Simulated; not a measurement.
# SiO2 (P6_422): relaxation of cell and atoms with r2SCAN

Aim: the relaxation of cell and atoms of SiO2 with r2SCAN.

All numbers are computed with an electronic-structure code; they aren't measurements. Logs are shortened: lines on timing, memory, paths and dates and some standing lists are left out, and cuts for length are marked.

## Step 1: Starting point

It takes space group P6_422 (No. 181, hexagonal). The conventional cell has a = 5.061 Å, b = 5.061 Å, c = 5.541 Å, α = 90.00°, β = 90.00°, γ = 120.00°. Si (site symmetry 222) has 4 O at 1.61 Å as nearest neighbours. O (site symmetry 2) is surrounded by 2 Si at 1.61 Å.

The cell comes from a database or a generator and needn't be the stable form of this composition.

## Step 2: Relaxation of cell and atoms, r2SCAN

Input file input.yaml:

```yaml
crystal:
  lattice:
    - [5.0605222284, 0.0, 0.0]
    - [-2.5302611142, 4.3825408062, 0.0]
    - [0.0, 0.0, 5.54135331]
  atoms:
    - { symbol: Si, position: [0.5, 0.0, 0.0] }
    - { symbol: Si, position: [0.5, 0.5, 0.6666666667] }
    - { symbol: Si, position: [0.0, 0.5, 0.3333333333] }
    - { symbol: O, position: [0.20860537, 0.79139463, 0.1666666667] }
    - { symbol: O, position: [0.20860537, 0.41721074, 0.5] }
    - { symbol: O, position: [0.41721074, 0.20860537, 0.8333333333] }
    - { symbol: O, position: [0.79139463, 0.20860537, 0.1666666667] }
    - { symbol: O, position: [0.79139463, 0.58278926, 0.5] }
    - { symbol: O, position: [0.58278926, 0.79139463, 0.8333333333] }
hamiltonian:
  xc: r2scan
  pseudopotentials: { kind: paw }
kpoints:
  mp_grid: { grid: [6, 6, 5] }
scf:
  occupations: { method: fermi_dirac, width: 0.05 }
output:
  forces: true
  stress: true
  eigenvalues: true
relax:
  f_tol: 0.01
  max_steps: 40
  cell: { stress_tol: 0.05 }
```

Potentials or basis: built-in PAW.

Started as:

```bash
> dft run input.yaml --threads 4 --pin off --max-ram 11264MiB --backend cpu --events-out ev --progress --plain --runs-dir out
```

The log of the run:

```text
Warning: RAYON_NUM_THREADS=4 ignored (pool sized by the plan → 4); use --threads N
Engine: dft, x86_64-unknown-linux-gnu
Pseudopotentials: kind: paw
Pseudopotential: Si, paw, valence charge 4, recommended cutoff 500 eV (meta_gga), Si.paw
Pseudopotential: O, paw, valence charge 6, recommended cutoff 500 eV (meta_gga), O.paw
Functional definition: r2SCAN
  parameter k0 = 0.174
  parameter k1 = 0.065
  parameter a1 = 4.9479
  exchange = r2scan_x(k0 = k0, k1 = k1, a1 = a1)
  correlation = r2scan_c
Crystal: 9 atoms, lattice volume = 122.896 Å³
Basis set: ecut = 500 eV, 3147 PW (Γ), exchange–correlation on 160×160×180 points (64 copies of the dense FFT grid, shifted against one another)
Bands: 33, of which v1, the nominal top of the filled ones, is band 24 counted from 1 (23 counted from 0)
Symmetry: 12 space group operations
Space group: P6422 (ITA 181), of the structure as read, at distance tolerance 5.0e-5 Å
k-points: 21 of 180 (time reversal used)
Non-local potential: Si, projectors of the file, l = 0: 2, l = 1: 2, l = 2: 2
Non-local potential: O, projectors of the file, l = 0: 2, l = 1: 2, l = 2: 1
PAW form: soft (Blöchl's): semilocal exchange-correlation on the pseudo side does not see the compensation charge
PAW frozen core: Si, regenerated for the run's functional (the file was generated under x = pbe(κ = 0.804, μ = 0.2195149727645171), c = pbe(β = 0.06672455060314922))
PAW frozen core: O, regenerated for the run's functional (the file was generated under x = pbe(κ = 0.804, μ = 0.2195149727645171), c = pbe(β = 0.06672455060314922))
PAW one-centre angular grid: Si, 302 points (default); XC on 160 Gauss nodes
PAW one-centre angular grid: O, 302 points (default); XC on 160 Gauss nodes
Initial density: superposition of atomic densities (neutral atoms: chi_scale 0, normalization atom), corrected by the library's trained network
Initial wavefunctions: pseudopotential atomic-orbital guess
Functional: x = r2scan, c = r2scan; τ floored in thin density (d = 2e-4 eV/Å³)
SCF iter   1: F=—  HF=-5339.944548 eV  |F-HF|=—  |Δ(HF+E_count)|=         —  Δρ=6.39e-3  dr2=4.87e-2  dr2_τ=7.88e-1  ethr=1.77e-3  ⟨swp⟩=6.7  Hψ=3839  notcnv=0  defer=17
preconditioner: auto → Resta (q_TF=auto, 2.333 Å⁻¹)  ε∞=2.7  [insulator: Δε(μ)=6.337 eV  Ē_g=18.048 eV  σ=0.050 eV  W_gap=1.00  n_scr=22 (ndim 8)  ℏωp=23.2 eV  f_vac=0.191  D(μ)=0.00/eV (n_scr^D=0)  ε∞_Penn≈2.7]
SCF iter   2: F=—  HF=-5340.199119 eV  |F-HF|=—  |Δ(HF+E_count)|=   2.55e-1  Δρ=4.39e-3  dr2=1.62e-2  dr2_τ=1.08e-3  ethr=1.01e-4  ⟨swp⟩=3.0  Hψ=1632  notcnv=0  defer=47
SCF iter   3: F=—  HF=-5340.196624 eV  |F-HF|=—  |Δ(HF+E_count)|=   2.49e-3  Δρ=4.66e-4  dr2=1.01e-4  dr2_τ=1.36e-4  ethr=3.38e-5  ⟨swp⟩=2.0  Hψ=1164  notcnv=0  defer=47
SCF iter   4: F=—  HF=-5340.196733 eV  |F-HF|=—  |Δ(HF+E_count)|=   1.09e-4  Δρ=1.83e-4  dr2=2.05e-5  dr2_τ=1.93e-6  ethr=2.10e-7  ⟨swp⟩=2.0  Hψ=1150  notcnv=0  defer=47
SCF iter   5: F=—  HF=-5340.196812 eV  |F-HF|=—  |Δ(HF+E_count)|=   7.85e-5  Δρ=6.91e-5  dr2=5.73e-6  dr2_τ=3.34e-7  ethr=4.28e-8  ⟨swp⟩=2.0  Hψ=1138  notcnv=0  defer=47
SCF iter   6: F=—  HF=-5340.196813 eV  |F-HF|=—  |Δ(HF+E_count)|=   6.41e-7  Δρ=3.66e-5  dr2=1.71e-6  dr2_τ=2.56e-8  ethr=1.19e-8  ⟨swp⟩=2.0  Hψ=1055  notcnv=0  defer=47
SCF iter   7: F=-5340.196813 eV  HF=-5340.196813 eV  |F-HF|=5.58e-9  |Δ(HF+E_count)|=   1.03e-7  Δρ=5.79e-6  dr2=4.20e-8  dr2_τ=1.24e-9  ethr=2.08e-10  ⟨swp⟩=11.1  Hψ=3736  notcnv=0
SCF 1 converged in 7 iterations: F = -5340.196813 eV  dr2 = 4.20e-8
relax step   1: F+E_penalty+E_count = -5340.19681276 eV  Δ(F+E_penalty+E_count) = +0.000e0 eV  max|allowed force component| = 3.084e-2 eV/Å  Δτ_max = 0.0000 Å  P = +0.093 GPa  Ω = 122.896 Å³  (7 SCF iters, dr2 threshold 1.00e-7 eV, accepted)
Crystal: 9 atoms, lattice volume = 122.902 Å³
Initial density: handed on by an earlier stage of this run
Initial wavefunctions: those handed on with the density
iter 1 solved again at ethr=9.84e-9 eV; its pass at ethr=3.10e-3 eV (dr2=4.73e-6 eV) is discarded
SCF iter   1: F=—  HF=-5340.196887 eV  |F-HF|=—  |Δ(HF+E_count)|=         —  Δρ=6.83e-5  dr2=5.43e-6  dr2_τ=5.72e-5  ethr=9.84e-9  ⟨swp⟩=2.4  Hψ=2940  notcnv=0
preconditioner: auto → Resta (q_TF=auto, 2.333 Å⁻¹)  ε∞=2.7  [insulator: Δε(μ)=6.295 eV  Ē_g=17.969 eV  σ=0.050 eV  W_gap=1.00  n_scr=22 (ndim 8)  ℏωp=23.2 eV  f_vac=0.192  D(μ)=0.00/eV (n_scr^D=0)  ε∞_Penn≈2.7]
SCF iter   2: F=—  HF=-5340.196890 eV  |F-HF|=—  |Δ(HF+E_count)|=   2.75e-6  Δρ=3.36e-5  dr2=1.60e-6  dr2_τ=4.74e-8  ethr=9.84e-9  ⟨swp⟩=2.0  Hψ=1168  notcnv=0
SCF iter   3: F=—  HF=-5340.196889 eV  |F-HF|=—  |Δ(HF+E_count)|=   6.49e-7  Δρ=1.04e-5  dr2=8.22e-8  dr2_τ=2.19e-8  ethr=3.34e-9  ⟨swp⟩=2.0  Hψ=1071  notcnv=0
SCF iter   4: F=-5340.196889 eV  HF=-5340.196889 eV  |F-HF|=2.86e-9  |Δ(HF+E_count)|=   1.10e-9  Δρ=3.58e-6  dr2=9.30e-9  dr2_τ=6.59e-10  ethr=1.24e-10  ⟨swp⟩=6.4  Hψ=2926  notcnv=0
SCF 2 converged in 4 iterations: F = -5340.196889 eV  dr2 = 9.30e-9
relax step   2: F+E_penalty+E_count = -5340.19688916 eV  Δ(F+E_penalty+E_count) = -7.641e-5 eV  max|allowed force component| = 2.532e-2 eV/Å  Δτ_max = 0.0005 Å  P = +0.055 GPa  Ω = 122.902 Å³  energy of the carried Pulay correction = -2.266e-6 eV  (4 SCF iters, dr2 threshold 5.94e-8 eV, accepted)
Crystal: 9 atoms, lattice volume = 122.777 Å³
iter 1 solved again at ethr=3.00e-7 eV; its pass at ethr=3.10e-3 eV (dr2=1.44e-4 eV) is discarded
SCF iter   1: F=—  HF=-5340.196899 eV  |F-HF|=—  |Δ(HF+E_count)|=         —  Δρ=3.90e-4  dr2=1.75e-4  dr2_τ=2.52e-3  ethr=3.00e-7  ⟨swp⟩=3.7  Hψ=3350  notcnv=0
preconditioner: auto → Resta (q_TF=auto, 2.333 Å⁻¹)  ε∞=2.7  [insulator: Δε(μ)=6.299 eV  Ē_g=17.972 eV  σ=0.050 eV  W_gap=1.00  n_scr=22 (ndim 8)  ℏωp=23.2 eV  f_vac=0.191  D(μ)=0.00/eV (n_scr^D=0)  ε∞_Penn≈2.7]
SCF iter   2: F=—  HF=-5340.197056 eV  |F-HF|=—  |Δ(HF+E_count)|=   1.57e-4  Δρ=2.22e-4  dr2=5.82e-5  dr2_τ=1.86e-6  ethr=3.00e-7  ⟨swp⟩=2.0  Hψ=1272  notcnv=0
SCF iter   3: F=—  HF=-5340.197038 eV  |F-HF|=—  |Δ(HF+E_count)|=   1.74e-5  Δρ=7.15e-5  dr2=3.93e-6  dr2_τ=7.30e-7  ethr=1.21e-7  ⟨swp⟩=2.0  Hψ=1071  notcnv=0
SCF iter   4: F=—  HF=-5340.197113 eV  |F-HF|=—  |Δ(HF+E_count)|=   7.49e-5  Δρ=2.59e-5  dr2=4.79e-7  dr2_τ=3.26e-8  ethr=8.20e-9  ⟨swp⟩=2.0  Hψ=1075  notcnv=0
SCF iter   5: F=—  HF=-5340.197114 eV  |F-HF|=—  |Δ(HF+E_count)|=   1.73e-7  Δρ=1.18e-5  dr2=2.00e-7  dr2_τ=1.65e-8  ethr=9.97e-10  ⟨swp⟩=2.0  Hψ=1081  notcnv=0
SCF iter   6: F=-5340.197113 eV  HF=-5340.197114 eV  |F-HF|=1.05e-8  |Δ(HF+E_count)|=   3.23e-8  Δρ=3.40e-6  dr2=1.68e-8  dr2_τ=2.23e-10  ethr=8.35e-11  ⟨swp⟩=5.7  Hψ=3379  notcnv=0
SCF 3 converged in 6 iterations: F = -5340.197113 eV  dr2 = 1.68e-8
relax step   3: F+E_penalty+E_count = -5340.19711349 eV  Δ(F+E_penalty+E_count) = -2.243e-4 eV  max|allowed force component| = 8.089e-4 eV/Å  Δτ_max = 0.0030 Å  P = +0.058 GPa  Ω = 122.777 Å³  energy of the carried Pulay correction = +4.404e-5 eV  (6 SCF iters, dr2 threshold 4.01e-8 eV, accepted)
Crystal: 9 atoms, lattice volume = 122.849 Å³
iter 1 solved again at ethr=3.16e-8 eV; its pass at ethr=3.10e-3 eV (dr2=1.52e-5 eV) is discarded
SCF iter   1: F=—  HF=-5340.197016 eV  |F-HF|=—  |Δ(HF+E_count)|=         —  Δρ=1.08e-4  dr2=1.35e-5  dr2_τ=5.03e-5  ethr=3.16e-8  ⟨swp⟩=2.6  Hψ=3007  notcnv=0
preconditioner: auto → Resta (q_TF=auto, 2.333 Å⁻¹)  ε∞=2.7  [insulator: Δε(μ)=6.291 eV  Ē_g=17.963 eV  σ=0.050 eV  W_gap=1.00  n_scr=22 (ndim 8)  ℏωp=23.2 eV  f_vac=0.191  D(μ)=0.00/eV (n_scr^D=0)  ε∞_Penn≈2.7]
SCF iter   2: F=—  HF=-5340.197022 eV  |F-HF|=—  |Δ(HF+E_count)|=   6.31e-6  Δρ=4.41e-5  dr2=1.98e-6  dr2_τ=2.43e-7  ethr=2.81e-8  ⟨swp⟩=2.0  Hψ=1179  notcnv=0
SCF iter   3: F=—  HF=-5340.197095 eV  |F-HF|=—  |Δ(HF+E_count)|=   7.29e-5  Δρ=1.55e-5  dr2=3.30e-7  dr2_τ=1.92e-8  ethr=4.12e-9  ⟨swp⟩=2.0  Hψ=1100  notcnv=0
SCF iter   4: F=—  HF=-5340.197095 eV  |F-HF|=—  |Δ(HF+E_count)|=   3.83e-8  Δρ=2.78e-6  dr2=9.20e-9  dr2_τ=5.13e-10  ethr=6.88e-10  ⟨swp⟩=2.1  Hψ=1199  notcnv=0
SCF iter   5: F=-5340.197095 eV  HF=-5340.197095 eV  |F-HF|=1.44e-10  |Δ(HF+E_count)|=   6.89e-9  Δρ=4.67e-7  dr2=2.21e-10  dr2_τ=1.52e-11  ethr=1.91e-11  ⟨swp⟩=6.3  Hψ=2960  notcnv=0
SCF 4 converged in 5 iterations: F = -5340.197095 eV  dr2 = 2.21e-10
relax step   4: F+E_penalty+E_count = -5340.19709537 eV  Δ(F+E_penalty+E_count) = +1.813e-5 eV  max|allowed force component| = 1.318e-3 eV/Å  Δτ_max = 0.0004 Å  P = -0.030 GPa  Ω = 122.849 Å³  energy of the carried Pulay correction = +1.737e-5 eV  (5 SCF iters, dr2 threshold 9.17e-9 eV, accepted)
Initial wavefunctions: pseudopotential atomic-orbital guess (no wavefunctions were taken with the density)
iter 1 solved again at ethr=8.29e-8 eV; its pass at ethr=3.10e-3 eV (dr2=3.98e-5 eV) is discarded
SCF iter   1: F=—  HF=-5340.197011 eV  |F-HF|=—  |Δ(HF+E_count)|=         —  Δρ=1.04e-6  dr2=7.09e-10  dr2_τ=2.94e-10  ethr=8.29e-8  ⟨swp⟩=3.7  Hψ=5909  notcnv=0
eigensolver tolerance schedule: the retry pair's looser diagonalisation over-reported the residual by 56127.91 of it (diagonalisation noise at an unbounded share of the residual, at the tolerance the schedule requests for it); recorded, not acted on — ethr = c·dr2/N_el stays at c = 1.0e-1
preconditioner: auto → Resta (q_TF=auto, 2.333 Å⁻¹)  ε∞=2.7  [insulator: Δε(μ)=6.293 eV  Ē_g=17.965 eV  σ=0.050 eV  W_gap=1.00  n_scr=22 (ndim 8)  ℏωp=23.2 eV  f_vac=0.191  D(μ)=0.00/eV (n_scr^D=0)  ε∞_Penn≈2.7]
SCF iter   2: F=—  HF=-5340.197087 eV  |F-HF|=—  |Δ(HF+E_count)|=   7.60e-5  Δρ=6.88e-7  dr2=2.75e-10  dr2_τ=1.17e-10  ethr=1.48e-12  ⟨swp⟩=3.8  Hψ=1834  notcnv=0
SCF iter   3: F=-5340.197087 eV  HF=-5340.197087 eV  |F-HF|=7.00e-11  |Δ(HF+E_count)|=  6.37e-12  Δρ=3.80e-7  dr2=7.27e-11  dr2_τ=1.58e-11  ethr=1.00e-12  ⟨swp⟩=6.0  Hψ=3078  notcnv=0
SCF 5 converged in 3 iterations: F = -5340.197087 eV  dr2 = 7.27e-11
relax step   5: F+E_penalty+E_count = -5340.19708743 eV  Δ(F+E_penalty+E_count) = +7.932e-6 eV  max|allowed force component| = 1.318e-3 eV/Å  Δτ_max = 0.0000 Å  P = -0.030 GPa  Ω = 122.849 Å³  stress off target by 3.04e-2 GPa  SCF on the basis re-selected at this cell (its energy is not comparable with the rows above)  (3 SCF iters)
basis re-selected at this cell: Δ(F+E_penalty+E_count) = +7.932e-6 eV, ΔP = -0.000 GPa vs the last step (what re-selecting the basis moved, of the pressure what is left beyond the Pulay correction that the steps carried, after the strain that the cell walked since its last selection, with what the two solves' SCF thresholds leave and, on support functions, any second-order correction that the steps lacked; it is no measure of the basis error at this ecutwfc). This SCF's stress stands 3.04e-2 GPa from its target on what of the cell is left free (relax.cell.stress_tol is 5.00e-2 GPa) and its largest allowed force component is 1.32e-3 eV/Å (relax.f_tol is 1.00e-2 eV/Å): within both
SCF converged after 3 iterations
Free energy (F): -5340.197087 eV
Harris-Foulkes:  -5340.197087 eV  (|F-HF|=7.00e-11)
Internal energy: -5340.197087 eV  (E = F + TS)
E sigma→0 (E₀):  -5340.197087 eV
Fermi energy:    4.632586 eV
--- Per-component energies (eV) ---
  E_band       = -278.555869
  E_kinetic    = 1215.922621
  E_local      = -3181.107497  (includes V_loc(G=0)·N_el)
  E_nonlocal   = 353.990511
  E_hartree    = 1157.969949
  E_xc         = -599.910707
  E_vxc        = -794.194940  (∫ρ·V_xc dr)
  E_paw        = -2526.116577  (= ΣΔE_a)
  E_vpaw       = -239.193791  (= ΣTr[D̂ρ^β])
  E_aug_tail   = 0.006285  (compensation charges beyond the density's cutoff)
  E_vtau       = 50.081215  (kinetic-family band-sum trace: ∫τ·v_τ [+ j·A + Jᵃ·Aᵃ] dr)
  E_ewald      = -1760.530729
  E_core_change = -0.420944  (= ΣΔE_core)
  E_smearing   = -0.000000  (= −TS)
  E_closure    = -0.000000  (closes the sum)
  Σ components = -5340.197087   (vs F -5340.197087, Δ=0.00e0)
--- Forces (eV/Å), atoms counted from 1 ---
  atom   1  Si    -0.00000000    -0.00000000    -0.00000000
  atom   2  Si    -0.00000000    -0.00000000    -0.00000000
  atom   3  Si     0.00000000     0.00000000     0.00000000
  atom   4  O      0.00114104    -0.00065878    -0.00000000
  atom   5  O     -0.00000000     0.00131756     0.00000000
  atom   6  O      0.00114104     0.00065878    -0.00000000
  atom   7  O     -0.00114104     0.00065878     0.00000000
  atom   8  O      0.00000000    -0.00131756     0.00000000
  atom   9  O     -0.00114104    -0.00065878    -0.00000000
  max |Σ_I F_I| component: 1.71e-17 eV/Å
--- Stress (GPa, compression-positive) ---
       -0.030404       0.000000       0.000000
        0.000000      -0.030404       0.000000
        0.000000       0.000000      -0.029813
  P = ⅓ Tr σ = -0.0302 GPa (-0.302 kbar)
--- Band table (eV; the first three rows and the last of 21) ---
  k-point 0: bands = ["-18.9990", "-17.5511", "-17.5511", "-16.9696", "-16.9281", "-16.9281", "-7.2322", "-7.2322", "-4.3991", "-4.1166", "-4.0155", "-4.0155", "-1.5468", "-1.5043", "-1.5043", "-1.1922", "-0.3506", "-0.3379", "-0.3379", "0.3957", "0.3957", "0.9430", "0.9430", "1.2123", "7.7000", "11.1511", "11.1511", "11.4873", "11.4873", "12.5110", "13.3888", "14.6469", "15.4724"]
  k-point 1: bands = ["-18.9266", "-17.9818", "-17.1765", "-16.9653", "-16.9326", "-16.9273", "-7.9487", "-6.3481", "-4.4441", "-4.3276", "-4.2711", "-3.6357", "-1.5721", "-1.4694", "-1.3348", "-1.0816", "-0.5269", "-0.4156", "-0.3484", "-0.1222", "0.5347", "0.8288", "1.2564", "1.2785", "8.0667", "10.9360", "10.9598", "11.4025", "11.9547", "12.7714", "13.2462", "14.3994", "15.1607"]
  k-point 2: bands = ["-18.7163", "-18.3891", "-16.9544", "-16.9526", "-16.9420", "-16.9278", "-8.3541", "-5.4601", "-4.7309", "-4.5137", "-4.4957", "-3.3485", "-1.4642", "-1.3310", "-1.1951", "-0.8327", "-0.8063", "-0.6030", "-0.5855", "-0.4193", "0.2738", "1.0751", "1.3560", "1.4068", "9.0027", "10.1325", "10.7054", "11.8017", "12.5595", "12.5821", "13.4650", "14.3403", "14.3554"]
  k-point 20: bands = ["-18.4961", "-17.9556", "-17.7577", "-16.9781", "-16.9602", "-16.9501", "-6.9177", "-6.3722", "-5.5413", "-4.1078", "-3.7888", "-3.7852", "-1.8963", "-1.5442", "-1.4970", "-0.7536", "-0.6590", "-0.6190", "0.1583", "0.3573", "0.4341", "0.6229", "0.6762", "0.9026", "10.9931", "11.1153", "11.7233", "11.7737", "12.2854", "12.5743", "12.7006", "13.1982", "13.5436"]
--- Relaxed structure (4 steps of the walk, 4 accepted, 1 SCFs on fresh bases) ---
  F+E_penalty+E_count = -5340.19708743 eV   max|allowed force component| = 1.318e-3 eV/Å   (the final SCF, on the basis selected at the relaxed cell)
  cell:  # Å, volume = 122.8489 Å³
    - [5.059677814478709, 0.0, 1.4702280481076653e-34]
    - [-2.5298389072393546, 4.38180952230309, -6.643776441084077e-35]
    - [1.609923382042261e-34, 8.944018789123671e-36, 5.5410850559905995]
  atoms:
    - { symbol: Si, position: [0.5, -1.2369561635916925e-20, -5.784552780082219e-35] }
    - { symbol: Si, position: [0.5, 0.5, 0.6666666666666666] }
    - { symbol: Si, position: [-1.0946426231876752e-35, 0.5, 0.3333333333333333] }
    - { symbol: O, position: [0.20825032151176992, 0.7917496784882302, 0.16666666666666666] }
    - { symbol: O, position: [0.20825032151176984, 0.4165006430235397, 0.5] }
    - { symbol: O, position: [0.41650064302353973, 0.20825032151176984, 0.8333333333333333] }
    - { symbol: O, position: [0.7917496784882303, 0.20825032151176984, 0.16666666666666666] }
    - { symbol: O, position: [0.7917496784882302, 0.5834993569764602, 0.5] }
    - { symbol: O, position: [0.5834993569764602, 0.7917496784882302, 0.8333333333333333] }
```

Wall time 35 s (4 threads of Intel Xeon at 2.50GHz (Skylake/Cascade Lake), shared host); peak memory 0.71 GiB.

Results:

```
Free energy                            : -5340.1971 eV
Relaxed volume                         : 13.65 Å³/atom
Relaxed cell                           : a = 5.060 Å, b = 5.060 Å, c = 5.541 Å, α = 90.00°, β = 90.00°, γ = 120.00°
Space group after relaxing (to 0.05 Å) : P6_422 (No. 181)
Energy gained by relaxing              : 0.0 meV/atom
Ionic steps                            : 5
Pressure after relaxing                : 0.0 GPa
Band gap on the k mesh                 : 6.29 eV, indirect (least direct gap 6.49 eV)
```

Step by step:
| step | energy change (eV) | largest force (eV/Å) | volume (Å³) |
| --- | --- | --- | --- |
| 1 | 0.0000 | 0.0308 | 122.90 |
| 2 | -0.0001 | 0.0253 | 122.90 |
| 3 | -0.0003 | 0.0008 | 122.78 |
| 4 | -0.0003 | 0.0013 | 122.85 |
| 5 | -0.0003 | 0.0013 | 122.85 |

Final structure:
```yaml
crystal:
  lattice:
    - [5.05968, 0.00000, 0.00000]
    - [-2.52984, 4.38181, 0.00000]
    - [0.00000, 0.00000, 5.54109]
  atoms:
    - { symbol: Si, position: [0.50000, 0.00000, 0.00000] }
    - { symbol: Si, position: [0.50000, 0.50000, 0.66667] }
    - { symbol: Si, position: [0.00000, 0.50000, 0.33333] }
    - { symbol: O, position: [0.20825, 0.79175, 0.16667] }
    - { symbol: O, position: [0.20825, 0.41650, 0.50000] }
    - { symbol: O, position: [0.41650, 0.20825, 0.83333] }
    - { symbol: O, position: [0.79175, 0.20825, 0.16667] }
    - { symbol: O, position: [0.79175, 0.58350, 0.50000] }
    - { symbol: O, position: [0.58350, 0.79175, 0.83333] }
```

Levels at points of the mesh, in eV from the valence-band top:
| k point | band 20 | band 21 | band 22 | band 23 | band 24 | band 25 | band 26 | band 27 | band 28 | band 29 |
| --- | --- | --- | --- | --- | --- | --- | --- | --- | --- | --- |
| (0.00, 0.00, 0.00) | -1.01 | -1.01 | -0.46 | -0.46 | -0.19 | 6.29 | 9.74 | 9.74 | 10.08 | 10.08 |
| (0.00, -0.50, 0.00) | -1.20 | -1.17 | -1.02 | -0.36 | -0.01 | 8.42 | 9.26 | 10.39 | 10.55 | 10.58 |

Caveat: odd divisions of the mesh miss points on the zone boundary, where band edges often lie, so the gap on the mesh can be too wide; the plane-wave basis is chosen anew once the cell has moved, so the energies of steps on either side of that aren't comparable; the PAW data sets come from PBE, with cores solved anew for the run's functional, which leaves a small shift of forces and pressure. A k mesh can miss the band edges.
